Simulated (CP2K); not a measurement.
Crystal: NbC (Niobocarbide).

```
CELL_PARAMETERS angstrom
3.16013 0.00000 0.00000
1.58007 2.73675 0.00000
1.58007 0.91225 2.58024
ATOMIC_POSITIONS crystal
Nb 0.00000 0.00000 0.00000
C 0.50000 0.50000 0.50000
```

Base run:

- Program: CP2K 2026.2
- Functional: revPBE
- Potentials or basis: POTENTIAL_UZH Nb GTH-PBE-q13, C GTH-PBE-q4; TZVP-MOLOPT-PBE-GTH basis
- Density cutoff: 9184 eV
- k mesh: 10 × 10 × 10
- Occupations: fermi-dirac, width 0.05 eV
- Spin: no spin polarisation

Its results: band gap on the k mesh none (metal or under the smearing width); pressure 7.7 GPa.

The run is repeated on the same cell with these changes: functional from revPBE to HLE16. What comes out?

Band gap on the k mesh none (metal or under the smearing width); pressure -52.2 GPa.

Caveats: the potentials were made for another functional, which shifts forces and pressure; the basis of atomic orbitals isn't converged, which shifts pressures, moduli and gaps; the potentials were made for a functional far from this one (some runs); the cell as given lies far from equilibrium (some runs).

Of two timed runs behind this (inputs of 2 atoms), the shorter took 69 s of wall time and the longer 73 s, on one thread of Arm Neoverse V2. Launch command: `OMP_NUM_THREADS=1 cp2k.psmp -i nbc_charges.inp -o nbc_charges.out`. The hosts were shared with other jobs.
